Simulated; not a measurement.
CaH₁₂Cl₂O₆: do the settings matter for the field gradients?

Cell: a measured structure from the Crystallography Open Database (COD) whose atoms were relaxed with PBE, the cell held.

```
Ca H Cl O
1.0
     7.87600    0.00000    0.00000
    -3.93800    6.82082    0.00000
     0.00000    0.00000    3.95400
Ca H Cl O
1 12 2 6
Direct
  0.00000 0.00000 0.00000
  0.76543 0.11371 0.51822
  0.88629 0.65172 0.51822
  0.34828 0.23457 0.51822
  0.11371 0.76543 0.48178
  0.65172 0.88629 0.48178
  0.23457 0.34828 0.48178
  0.43592 0.10035 0.09916
  0.89965 0.33557 0.09916
  0.66443 0.56408 0.09916
  0.10035 0.43592 0.90084
  0.33557 0.89965 0.90084
  0.56408 0.66443 0.90084
  0.66667 0.33333 0.40298
  0.33333 0.66667 0.59702
  0.78518 0.00000 0.50000
  0.00000 0.78518 0.50000
  0.21482 0.21482 0.50000
  0.31103 0.00000 0.00000
  0.00000 0.31103 0.00000
  0.68897 0.68897 0.00000
```

Atom numbers follow the list; atoms alike are taken as one site, whose name carries the number of the first.

Reference run. Computed with an electronic-structure code: DFT, PBE, plane waves and PAW, scalar-relativistic, 420 eV cutoff, Γ-centred 3×3×5 k-points, Fermi–Dirac smearing 0.02 eV.

(1) The input is changed as follows: `scf.eigensolver.kind`: not typed → davidson; `basis.precision`: not typed → f64; `total_charge`: not typed → -1. What happens to V_zz (10²¹ V/m²) and η?

## Answers

(1) 

```
site  atom  V_zz reference  η reference  V_zz changed  η changed
  Ca     1            0.46         0.00          0.66       0.00
  H2     2            3.56         0.11          3.51       0.11
  H8     8            3.57         0.14          3.54       0.14
  Cl    14           -3.26         0.00         -3.59       0.00
 O16    16          -13.33         0.78        -12.79       0.84
 O19    19          -14.83         0.71        -14.50       0.73
```

The largest change of V_zz is on O16, from -13.33 to -12.79. In per cent, |V_zz| changes by -1 on H, +10 on Cl, -4 to -2 on O (all sites that start above 2). The changed cell holds a charge of -1 on a uniform background, so it isn't the neutral crystal. It has an odd number of electrons and no spin polarisation, so the extra carrier is shared by both spins and spread out, where a real one carries spin and can localise. At these positions, which the reference run relaxed to, the changed run has forces up to 0.6 eV/Å, so its atoms aren't at their own equilibrium. The gap no longer holds the Fermi energy in the changed run, so its gradients also hang on the k-mesh and the smearing.

On the reference run: The lattice is static: at room temperature water may turn and average the couplings of its hydrogen.

Of two timed runs behind this (inputs of 21 atoms), the shorter needed 34 s of wall time and the longer 64 s, on one thread of Arm Neoverse V1. Launch command: `dft run input.yaml --threads 1 --pin off --max-ram 3072MiB --backend cpu --events-out ev --progress --plain --runs-dir out`. The hosts were shared, and the program was a development build.
